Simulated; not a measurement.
# Structures of Ba3N: which is lowest?

Plane-wave DFT with scalar-relativistic PAW potentials, cutoff 420 eV, Γ-centred meshes chosen by cell and gap, Gaussian smearing with energies taken to zero width. Every cell was relaxed (cell and atoms) in a run of its own, within the symmetry of its start. Functional: PBE.

Relaxed structures (starts from databases or built by putting these elements on another compound's sites):
A. P6_3/mmc, 8 atoms in the computed cell, a = 6.723 Å, c = 9.379 Å; sites (symmetry × multiplicity) Ba -6m2 × 2 + 3m. × 4, N -6m2 × 2; start: built
B. P6/mmm, 4 atoms in the computed cell, a = 5.582 Å, c = 5.381 Å; sites (symmetry × multiplicity) Ba -6m2 × 2 + 6/mmm × 1, N 6/mmm × 1; start: built
C. Pm-3m, 4 atoms in the computed cell, a = 5.642 Å; sites (symmetry × multiplicity) Ba 4/mm.m × 3, N m-3m × 1; start: built

Problem. Rank them by energy. Could pressure change the order?

Solution.
```tsv
structure	group	E − E(lowest) (meV/atom)	V (Å³/atom)	gap on mesh (eV)
C	Pm-3m	0.0	44.89	0.00
A	P6_3/mmc	241	45.88	0.00
B	P6/mmm	337	36.30	0.00
```

C is lowest, 241 meV/atom under A. B is denser by 8.59 Å³/atom, so pressure favours it: ΔE/ΔV, with ΔE in eV and 1 eV/Å³ = 160.2 GPa, gives about 6 GPa for equal enthalpy if both cells were rigid, a rough figure since the two compress differently. Other structures may lie lower than all of these, and vibrations aren't counted.

Spin-orbit coupling is left out, which matters for the bands of heavy elements. Spin polarisation was left out, and a magnetic state may lie lower.

Run times: 3 timed runs behind this (PBE cell relaxation; inputs of 4 to 8 atoms) needed 26 s to 2.5 min of wall time each, on one thread of various AMD EPYC, Arm Neoverse and Intel Xeon processors. Launch command: `dft run input.yaml --threads 1 --pin off --max-ram 2560MiB --backend cpu --events-out ev --progress --plain --runs-dir out`. The hosts were shared with other jobs. The program was a development build.
